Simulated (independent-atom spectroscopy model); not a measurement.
Calculated thin-foil intensities (RBEB ionisation, xraylib yields and rates) for an ideal detector. Only a fixed set of main lines is modelled (Kα, Kβ; from Sc Lℓ, Lη, Lα, Lβ1-4,6,15, Lγ1-3; from Gd Mα and Mβ, which are rough), and Siegbahn partners within 80 eV are merged at their weighted mean. Lines under 0.5 % are left out. Conditions: 60 keV beam, spectrum up to 20 keV.

Question: Every element of the compound shows at least one peak. Which elements are present, and in what ratio?

```
energy (keV)  relative intensity
       0.395                 6.6
       0.401                 2.4
       0.452                16.2
       0.458                 6.0
       0.529                 2.2
       1.740                56.7
       1.836                 1.6
       2.050               100.0
       2.127                46.4
       4.509                60.2
       4.932                 7.8
       8.266                 2.3
       9.362                 4.7
       9.443                41.6
      10.840                0.56
      10.854                 2.1
      11.071                16.2
      11.235                 2.4
      11.248                 8.5
      12.942                 3.2
      13.273                0.52
      13.361                0.65
```

In this model the signal per atom, relative to the largest, is 0.602 for the peak at 4.509, 0.567 for the peak at 1.740, 1.00 for the peak at 2.050.

Answer: TiSiPt. Assignments: 0.395 Ti Lℓ, 0.401 Ti Lη, 0.452 Ti Lα1,2, 0.458 Ti Lβ1, 0.529 Ti Lβ3,4, 1.740 Si Kα1,2, 1.836 Si Kβ1,3, 2.050 Pt Mα1,2, 2.127 Pt Mβ, 4.509 Ti Kα1,2, 4.932 Ti Kβ1,3, 8.266 Pt Lℓ, 9.362 Pt Lα2, 9.443 Pt Lα1, 10.840 Pt Lβ6, 10.854 Pt Lβ4, 11.071 Pt Lβ1, 11.235 Pt Lβ3, 11.248 Pt Lβ2,15, 12.942 Pt Lγ1, 13.273 Pt Lγ2, 13.361 Pt Lγ3. Intensity over signal per atom gives Ti 60.2/0.602 ≈ 100, Si 56.7/0.567 ≈ 100, Pt 100.0/1.00 ≈ 100, in the ratio 1 : 1 : 1.
